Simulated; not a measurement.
The cell is Sr3Zr2O7 (I4/mmm) from a database of computed structures; cell and atoms were relaxed with r2SCAN. Space group I4/mmm (No. 139), tetragonal; a = 4.138 Å, c = 20.957 Å in the conventional setting, 14.95 Å³ an atom. Sr is surrounded by 12 O at 2.92–2.93 Å; Sr is surrounded by 9 O at 2.40–2.94 Å; Zr is surrounded by 6 O at 2.07–2.10 Å; O is surrounded by 2 Zr at 2.07 Å and 4 Sr at 2.77–2.92 Å; O is surrounded by 1 Zr at 2.08 Å and 5 Sr at 2.40–2.94 Å; O is surrounded by 2 Zr at 2.10 Å and 4 Sr at 2.93 Å.

The questions ask for values computed with an electronic-structure code on this geometry. Calculated for a static, non-magnetic cell.

Given (8×8×8 mesh): With PBE the valence top lies at X and the conduction bottom at Γ, 3.26 eV higher; the smallest vertical gap, at Γ, is 3.44 eV.

Q: How does the gap change from PBE to PBE+SOC (8×8×8)?

A: The PBE+SOC gap is indirect, 3.26 eV (X to Γ), below the direct gap of 3.43 eV at Γ. The gap differs by 0.00 eV from PBE's.

Q: How does the gap change from PBE to r2SCAN (8×8×8)?

A: With r2SCAN the valence top lies at X and the conduction bottom at Γ, 3.79 eV higher; the smallest vertical gap, at Γ, is 3.98 eV. The gap differs by +0.53 eV from PBE's.

Q: Estimate the gap with HSE06 on 6×6×6.

A: HSE06 gives an indirect gap of 4.75 eV, from X to Γ; the least direct gap is 5.03 eV at Γ. The gap differs by +1.49 eV from PBE's.

Only the levels marked +SOC include spin-orbit coupling.

Time and hardware: 6 timed runs behind this (inputs of 12 atoms) took 9.3 s to 5.4 min of wall time each (median 22 s), on one NVIDIA H100 GPU, with 2 threads of AMD EPYC 7R13 (Zen 3). Of these: PBE band structure, 9.3 s; r2SCAN single point, 11 s; PBE relaxation, 22 s; r2SCAN relaxation, 29 s; HSE06 single point, 5.4 min. This isn't a like-for-like benchmark. The hosts were shared, so the times are rough. The program was a development build.
